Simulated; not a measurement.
HgTe (P3_221) from a database of computed structures, relaxed with r2SCAN+rVV10. It is trigonal, P3_221 (No. 154); conventional cell a = 4.563 Å, c = 10.292 Å, 30.93 Å³ an atom. Hg has 4 Te at 2.72–3.21 Å; Te has 4 Hg at 2.72–3.21 Å.

```xyz
6
Lattice="4.5631 0.0000 0.0000 -2.2815 3.9517 0.0000 0.0000 0.0000 10.2917" Properties=species:S:1:pos:R:3 pbc="T T T"
Hg    1.5242    2.6400    0.0000
Hg    1.5147    0.0000    6.8611
Hg   -0.7574    1.3118    3.4306
Te    1.2071    2.0908    5.1458
Te    2.1488    0.0000    1.7153
Te   -1.0744    1.8609    8.5764
```

5 runs of a PAW code on this cell differ in the functional (and in the settings that go with it). Levels are in eV from each run's valence top; v1 is the last filled band, c1 the first empty one.

Run A, mean stress +0.7 GPa (compression positive):
```
point     v2     v1    c1    c2
    Γ  -0.21  -0.21  1.14  3.00
    M  -1.17  -0.97  1.25  2.20
    K  -1.08  -1.08  1.48  2.26
```

Run B, mean stress +2.3 GPa (compression positive):
```
point     v2     v1    c1    c2
    Γ  -0.19  -0.19  0.55  2.17
    M  -1.11  -0.92  0.59  1.45
    K  -1.04  -1.04  0.76  1.53
```

Run C, mean stress +0.8 GPa (compression positive):
```
point     v2     v1    c1    c2
    Γ  -0.24  -0.24  1.58  3.50
    M  -1.23  -1.02  1.75  2.73
    K  -1.12  -1.12  2.00  2.83
```

Run D, mean stress +1.1 GPa (compression positive):
```
point     v2     v1    c1    c2
    Γ  -0.20  -0.20  0.75  2.51
    M  -1.13  -0.94  0.81  1.74
    K  -1.05  -1.05  1.03  1.78
```

Run E, mean stress -2.4 GPa (compression positive):
```
point     v2     v1    c1    c2
    Γ  -0.19  -0.19  0.48  2.07
    M  -1.12  -0.93  0.50  1.35
    K  -1.05  -1.05  0.66  1.45
```

Q: Match the runs to LDA, PBE, r2SCAN, r2SCANh, PBE0.

A: A is r2SCANh, B is PBE, C is PBE0, D is r2SCAN, E is LDA. In order of the gap: LDA 0.48, PBE 0.55, r2SCAN 0.75, r2SCANh 1.14, PBE0 1.58 eV.

No spin polarisation and no zero-point or thermal motion.

Spin-orbit coupling is left out; in compounds of Pb, Bi, Tl or Hg it can lower a gap by up to about 1 eV, split its edges or invert the bands.

The program warns that its thresholds are loose for a hybrid's stress.

The meshes of the hybrids are coarse, so their gaps aren't converged to the digits shown.

Timing: 7 timed runs behind this (inputs of 6 atoms) took 9.7 s to 2.4 min of wall time each (median 27 s), on 2 threads of AMD EPYC 7R13 (Zen 3), plus one NVIDIA H100 GPU for 2 of the runs. For example: LDA single point, 9.7 s on 2 threads; r2SCAN single point, 20 s on 2 threads; PBE band structure, 23 s on 2 threads; PBE0 single point, 63 s on one NVIDIA H100 GPU, with 2 threads; r2SCAN+rVV10 relaxation, 97 s on 2 threads; r2SCANh single point, 2.4 min on one NVIDIA H100 GPU, with 2 threads. The times give a sense of scale, and aren't a controlled comparison. The hosts were shared, so the times are rough. The program was a development build.
